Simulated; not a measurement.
Starting structure of a cell relaxation (symmetry kept):

```
CELL_PARAMETERS angstrom
-1.97950 1.97950 4.77500
1.97950 -1.97950 4.77500
1.97950 1.97950 -4.77500
ATOMIC_POSITIONS crystal
Y 0.00000 0.00000 0.00000
Si 0.37000 0.37000 0.00000
Si 0.63000 0.63000 0.00000
Ni 0.75000 0.25000 0.50000
Ni 0.25000 0.75000 0.50000
```

Computed with DFT PBE, scalar-relativistic, plane waves, PAW.

Plane waves to 420 eV, a k mesh through Γ of 12×12×12 on the computed 5-atom cell and Gaussian smearing (0.10 eV); no spin polarisation.

Task: What does it relax to?

Result: The volume goes up by 0.08 Å³/atom to 15.05 Å³/atom, and the energy falls by 3.0 meV/atom. Final structure:
```cif
data_structure
_symmetry_space_group_name_H-M 'I4/mmm'
_symmetry_Int_Tables_number 139
_cell_length_a 3.9699
_cell_length_b 3.9699
_cell_length_c 9.5491
_cell_angle_alpha 90.000
_cell_angle_beta 90.000
_cell_angle_gamma 90.000
_cell_volume 150.50
loop_
_atom_site_label
_atom_site_type_symbol
_atom_site_symmetry_multiplicity
_atom_site_Wyckoff_symbol
_atom_site_fract_x
_atom_site_fract_y
_atom_site_fract_z
_atom_site_occupancy
Y1 Y 2 a 0.00000 0.00000 0.00000 1
Si1 Si 4 e 0.00000 0.00000 0.37295 1
Ni1 Ni 4 d 0.00000 0.50000 0.25000 1
```

Spin polarisation was left out, and a magnetic state may lie lower.

A run of the PBE cell relaxation behind this (5 atoms in its input) took 3.6 min of wall time on one thread of Arm Neoverse V1. Command: `dft run input.yaml --threads 1 --pin off --max-ram 2560MiB --backend cpu --events-out ev --progress --plain --runs-dir out`. The host was shared, so the time is rough. The program was a development build.
